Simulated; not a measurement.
# Ag2S: the effect of functional

Crystal: Ag2S.

```xyz
3
Lattice="0.0000 3.1240 3.1240 3.1240 0.0000 3.1240 3.1240 3.1240 0.0000" Properties=species:S:1:pos:R:3 pbc="T T T"
Ag    1.5620    1.5620    1.5620
Ag    4.6860    4.6860    4.6860
S     0.0000    0.0000    0.0000
```

The cell is a database's computed one.

Alike in all runs:

```yaml
Program: an electronic-structure code
Task: band structure
Potentials_or_basis: built-in PAW
k_mesh: 7 × 7 × 7
Occupations: fermi-dirac, width 0.05 eV
Spin: no spin polarisation
```

```tsv
functional	cutoff	pressure (GPa)
PBEsol	420 eV (not typed: the program's choice for these potentials)	-5.1
RPBE	420 eV (not typed: the program's choice for these potentials)	2.6
revPBE	420 eV (not typed: the program's choice for these potentials)	1.8
BLYP	420 eV (not typed: the program's choice for these potentials)	?
r2SCAN	500 eV (not typed: the program's choice for these potentials)	-1.8
```

Problem. What does the run with functional BLYP give?

Solution. Pressure 4.9 GPa.

Caveats: the PAW data sets come from PBE, with cores solved anew for the run's functional, which leaves a small shift of forces and pressure.

Runs at the PBE level aren't shown here.

Wall-clock times with 3 atoms in the input: RPBE band structure, 2.5 s; PBEsol band structure, 2.7 s; revPBE band structure, 3.2 s; BLYP band structure, 3.9 s; r2SCAN band structure, 5.8 s. They ran on 2 threads of Intel Xeon 6975P-C (Granite Rapids). This isn't a like-for-like benchmark. The hosts were shared, and the program was a development build.
